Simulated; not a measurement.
Input of a run:

File input.yaml:

```yaml
crystal:
  lattice:
    - [2.074, -5.74, 0.0]
    - [2.074, 5.74, 0.0]
    - [0.0, 0.0, 4.177]
  atoms:
    - { symbol: Sn, position: [0.12, 0.88, 0.75] }
    - { symbol: Sn, position: [0.88, 0.12, 0.25] }
    - { symbol: S, position: [0.349, 0.651, 0.75] }
    - { symbol: S, position: [0.651, 0.349, 0.25] }
hamiltonian:
  xc: pbe
  pseudopotentials: { kind: paw }
  dispersion: d3bj
kpoints:
  mp_grid: { grid: [7, 7, 7] }
scf:
  occupations: { method: fermi_dirac, width: 0.05 }
output:
  forces: true
  stress: true
  write_density: true
  write_potential: true
  elf: true
  volumetric_format: npy
relax:
  f_tol: 0.01
  max_steps: 40
  cell: { stress_tol: 0.05 }
```

Potentials or basis: built-in PAW.

Launch:

```console
$ dft run input.yaml --threads 2 --pin off --max-ram 5632MiB --backend cpu --events-out ev --progress --plain --runs-dir out
```

Task: Predict the band gap on the k mesh.

Result: 0.34 eV, indirect (least direct gap 0.96 eV).

Task: What does it give for the relaxed volume?

Result: 23.37 Å³/atom.

Task: Estimate the relaxed cell.

Result: a = 6.028 Å, b = 6.028 Å, c = 4.061 Å, α = 90.00°, β = 90.00°, γ = 140.68°.

Final structure:
```
Sn S
1.0
     2.02801   -5.67652    0.00000
     2.02801    5.67652    0.00000
     0.00000    0.00000    4.06068
Sn S
2 2
Direct
  0.12335 0.87665 0.75000
  0.87665 0.12335 0.25000
  0.35226 0.64774 0.75000
  0.64774 0.35226 0.25000
```

Caveat: odd divisions of the mesh miss points on the zone boundary, where band edges often lie, so the gap on the mesh can be too wide; the plane-wave basis is chosen anew once the cell has moved, so the energies of steps on either side of that aren't comparable; spin-orbit coupling is left out, which moves the levels of the heavy elements. A k mesh can miss the band edges.

Time and hardware: the PBE+D3(BJ) cell relaxation behind this (4 atoms in its input) took 61 s on 2 threads of AMD EPYC (Zen 3), with a peak memory of 0.51 GiB. The host was shared with other jobs. The program was a development build.
